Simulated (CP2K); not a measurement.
V under changes of volume

One of the cells (13.891 Å³/atom); the others are scaled copies at fixed shape and fractional positions:

```
V
1.0
     2.62293    0.00000    0.00000
    -0.87431    2.47292    0.00000
    -0.87431   -1.23646    2.14161
V
1
Direct
  0.00000 0.00000 0.00000
```

- Program: CP2K 2026.2
- Functional: PBE
- Potentials or basis: POTENTIAL_UZH V GTH-PBE-q13; TZVP-MOLOPT-PBE-GTH basis
- Density cutoff: 6123 eV
- k mesh: 12 × 12 × 12
- Occupations: fermi-dirac, width 0.05 eV
- Spin: collinear spin, ferromagnetic start
- Starting moments: [2.0] μB

```tsv
volume (Å³/atom)	energy over the lowest point (meV/atom)	pressure (GPa)
13.058	8.47	6.5
13.336	?	?
13.613	0.00	-1.2
13.891	5.17	-4.6
14.169	15.93	-7.7
14.447	31.80	-10.5
14.725	52.34	-13.0
```

Question: What does the run at 13.336 Å³/atom give?

Answer: Energy over the lowest point 0.92 meV/atom; pressure 2.5 GPa.

Worked out: A Birch-Murnaghan fit of order 3 (a polynomial in V^(-2/3)) to the other rows has its minimum at 13.51 Å³/atom with B0 = V·E''(V) = 176 GPa and B' = 3.3. It gives 0.91 meV/atom at 13.336 Å³/atom, against the run's 0.92, and -dE/dV = 2.4 GPa, against 2.5.

Energies are extrapolated to zero smearing.

Caveats: the basis of atomic orbitals isn't converged, which shifts pressures, moduli and gaps.

Timing: 7 timed runs behind this (PBE single point) took 99 s to 3.3 min of wall time each (median 1.8 min), on 2 threads of Arm Neoverse V2. Launch command: `OMP_NUM_THREADS=2 cp2k.psmp -i v_eos.inp -o v_eos.out`. The hosts were shared with other jobs.
